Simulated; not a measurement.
## A series in volume ratio on InP

All results are calculated. Plane-wave density functional theory, PAW datasets, Gaussian smearing 0.05 eV: equation of state, the given cell scaled in volume with shape and atoms relaxed at each volume.

The cell before it is scaled or strained (space group Fm-3m, No. 225):
```
InP
1.0
      0.0000     2.7295     2.7295
      2.7295     0.0000     2.7295
      2.7295     2.7295     0.0000
In P
1 1
Direct
  0.00000 0.00000 0.00000
  0.50000 0.50000 0.50000
```

Settings of every row: paw set soft_2; functional PBEsol; spin treatment none; moment partition spheres; spin axis none; wave cutoff 420 eV; k mesh 10x10x10; symmetry use detected.

Atom hubbard u: 0 on all atoms.

| row | volume ratio | V (Å³/atom) | energy above given cell (meV per atom) | pressure (GPa) |
| --- | --- | --- | --- | --- |
| 1 | 0.96 | 19.523 | 9.17 | 3.788 |
| 2 | 0.98 | 19.929 | 2.18 | 1.778 |
| 3 | 1 | 20.336 | 0 | -0.011 |
| 4 | 1.02 | 20.743 | ? | ? |
| 5 | 1.04 | 21.15 | 8.03 | -3.017 |

Question: what energy above given cell and pressure should row 4 give?

Worked fit of energy above given cell. Take u = (V_r/V)^(2/3) − 1 with V_r = 20.133 Å³ an atom, which is twice the finite (Eulerian) strain; such expansions in the strain, on which the Birch-Murnaghan equation of state is built, carry the rest volume and the bulk modulus. The shown rows have u = 0.02072, 0.00681, -0.00667, -0.03232. Least squares give energy above given cell = 0.525 + 163.22 × u + 12237.7 × u² meV per atom; a straight line predicts inner rows, each left out in turn, worse (root mean square 5.4 against 0.049 meV per atom). The rows lie off it by 0.01, -0.02, 0.02, 0.00. Its lowest point lies at u = -0.0067, or V = 20.34 Å³ an atom, and the curvature there gives the bulk modulus with shape and atoms relaxed, B = (4/9)(1 + u)² E″(u)/V = 84.6 GPa. The withheld row has u = -0.0197, so the fit gives 0.525 + 163.22 × (-0.0197) + 12237.7 × (-0.0197)² = 2.06 meV per atom.

The calculation gave 2.11 meV per atom. The fit lies 0.05 meV per atom (2.4 % of the value, 0.55 % of the column's range) below it; its largest miss of a shown row is 0.02 meV per atom.

Worked fit of pressure. Take u = (V_r/V)^(2/3) − 1 with V_r = 20.133 Å³ an atom, which is twice the finite (Eulerian) strain; such expansions in the strain, on which the Birch-Murnaghan equation of state is built, carry the rest volume and the bulk modulus. The shown rows have u = 0.02072, 0.00681, -0.00667, -0.03232. Least squares give pressure = 0.856 + 133.007 × u + 408.02 × u² GPa; a straight line predicts inner rows, each left out in turn, worse (root mean square 0.18 against 0.0054 GPa). The rows lie off it by 0.001, -0.003, 0.002, 0.000. The pressure vanishes at u = -0.0066, or V = 20.33 Å³ an atom, and there the bulk modulus with shape and atoms relaxed is B = −V dP/dV = (2/3)(1 + u) dP/du = 84.5 GPa. The withheld row has u = -0.0197, so the fit gives 0.856 + 133.007 × (-0.0197) + 408.02 × (-0.0197)² = -1.606 GPa.

The calculation gave -1.602 GPa. The fit lies 0.004 GPa (0.059 % of the column's range) below it; its largest miss of a shown row is 0.003 GPa.

Cost: 5 of the runs behind this (PBEsol single point; inputs of 2 atoms) took 0.95 to 3.3 s of wall time each (median 1 s), on 4 threads (processor not recorded). The program was a development build.
